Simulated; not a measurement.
CoGe (P2_13) under several functionals

**Experimental background.**

From “Possible quadrupole-order-driven commensurate-incommensurate phase transition in B20 CoGe”, 2022, arxiv:2204.08638, for a powder of CoGe: lattice constant a 4.631 Å.

Plane-wave DFT with scalar-relativistic PAW potentials. The same structure was relaxed (cell and atoms, symmetry kept) in separate runs at each level. Whether it is the stable form of this composition wasn't checked. No run with spin ends with moments.

| level | cutoff (eV) | k mesh | V (Å³/atom) | a (Å) | B0 (GPa) |
| --- | --- | --- | --- | --- | --- |
| LDA | 420 | 8×8×8 | 11.588 | 4.526 | – |
| PBE+D3(BJ) | 420 | 8×8×8 | 12.001 | 4.579 | – |
| PBE | 420 | 8×8×8 | 12.449 | 4.635 | 151 |

**Question.** Where does r2SCAN (500 eV, k mesh 8×8×8) fall?

**Answer.** V (Å³/atom) 12.009, a (Å) 4.580. Its volume is between those of PBE+D3(BJ) and PBE. The usual order of volumes, LDA < PBE, holds here (11.588, 12.449 Å³/atom). As a rule LDA overbinds; PBE's gradient term for exchange weakens bonds. Adding D3 to PBE changes the volume by -3.6 %; the term is attractive, so it pulls cells in. In metals the pairwise form ignores screening by the conduction electrons and often pulls in too far. r2SCAN lies 3.5 % under PBE in volume.

For PBE: A measured lattice constant a of CoGe is 4.631 Å (powder; quoted in “Possible quadrupole-order-driven commensurate-incommensurate phase transition in B20 CoGe”, 2022, arxiv:2204.08638); the calculated 4.635 Å misses it by +0.1 %. 2 values of this kind are on record (4.631 to 4.637 Å); this one was drawn at random. The calculations are for 0 K without zero-point motion.

Wall time of the runs with 8 atoms in the input, where recorded: PBE+D3(BJ) cell relaxation, 86 s; LDA cell relaxation, 91 s; PBE relaxation (7 runs), 39 s to 1.7 min each; PBE cell relaxation, 97 s; r2SCAN cell relaxation, 6.3 min. They ran on 2 threads of various Arm Neoverse and Intel Xeon processors. The times give a sense of scale, and aren't a controlled comparison. The hosts were shared, and the program was a development build.
